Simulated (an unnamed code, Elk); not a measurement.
**TaRu: Fourier components of the all-electron density**

```
CELL_PARAMETERS angstrom
3.05300 0.00000 0.00000
0.00000 3.05300 0.00000
0.00000 0.00000 3.38900
ATOMIC_POSITIONS crystal
Ta 0.50000 0.50000 0.50000
Ru 0.00000 0.00000 0.00000
```

Atoms are numbered in the order listed.

The cell is COD entry 1523017, as deposited and not checked against the literature; nothing was relaxed.

Spin polarisation is left out, and whether a magnetic state lies lower isn't shown here.

Spin–orbit coupling is left out, though it moves levels of the heavy atoms by tenths of an eV or more.

Method: Elk 11.2.3 with local patches, DFT, PBE, all-electron APW+lo, Dirac cores, scalar-relativistic bands.

Numerical set-up: a Γ-centred 9×9×9 k mesh, Fermi–Dirac smearing of 0.0272 eV, R·Kmax = 8 on the mean sphere radius, lmax = 10, no spin polarisation; the unnamed code's LAPW agrees with Elk's plain run of this crystal in finding no gap (where the two part, Elk's levels and gaps are left out).

|F| is in electrons for the cell listed above (2 atoms), for atoms at rest (no thermal factor, no anomalous dispersion); h k l refer to that cell's reciprocal vectors, one member of each set of equal d and |F|.

```json
{"h k l": "0 0 1", "count": "2", "d (Å)": "3.3890", "sin θ/λ (1/Å)": "0.148", "F modulus (e)": "?"}
{"h k l": "0 1 0", "count": "4", "d (Å)": "3.0530", "sin θ/λ (1/Å)": "0.164", "F modulus (e)": "27.06"}
{"h k l": "1 0 1", "count": "8", "d (Å)": "2.2683", "sin θ/λ (1/Å)": "0.220", "F modulus (e)": "93.69"}
{"h k l": "1 1 0", "count": "4", "d (Å)": "2.1588", "sin θ/λ (1/Å)": "0.232", "F modulus (e)": "92.31"}
{"h k l": "1 -1 1", "count": "8", "d (Å)": "1.8208", "sin θ/λ (1/Å)": "0.275", "F modulus (e)": "25.44"}
{"h k l": "0 0 2", "count": "2", "d (Å)": "1.6945", "sin θ/λ (1/Å)": "0.295", "F modulus (e)": "84.89"}
{"h k l": "2 0 0", "count": "4", "d (Å)": "1.5265", "sin θ/λ (1/Å)": "0.328", "F modulus (e)": "?"}
{"h k l": "0 1 -2", "count": "8", "d (Å)": "1.4816", "sin θ/λ (1/Å)": "0.337", "F modulus (e)": "?"}
{"h k l": "2 0 1", "count": "8", "d (Å)": "1.3918", "sin θ/λ (1/Å)": "0.359", "F modulus (e)": "23.65"}
{"h k l": "2 -1 0", "count": "8", "d (Å)": "1.3653", "sin θ/λ (1/Å)": "0.366", "F modulus (e)": "23.42"}
{"h k l": "1 -1 2", "count": "8", "d (Å)": "1.3329", "sin θ/λ (1/Å)": "0.375", "F modulus (e)": "76.75"}
{"h k l": "1 -2 -1", "count": "16", "d (Å)": "1.2664", "sin θ/λ (1/Å)": "0.395", "F modulus (e)": "74.82"}
```

(1) Fill in the row 0 0 1.

(2) Fill in the row 0 1 -2.

(3) Fill in the row 2 0 0.

(4) What is F(000)?

## Answers

(1) |F| = 27.31 e.

(2) |F| = 24.16 e.

(3) |F| = 81.48 e.

(4) The number of electrons in the cell, 117.

Wall time of the runs with 2 atoms in the input: unnamed code, 1.7 min on one thread of Arm Neoverse V1. The hosts were shared, and the unnamed code was a development build.
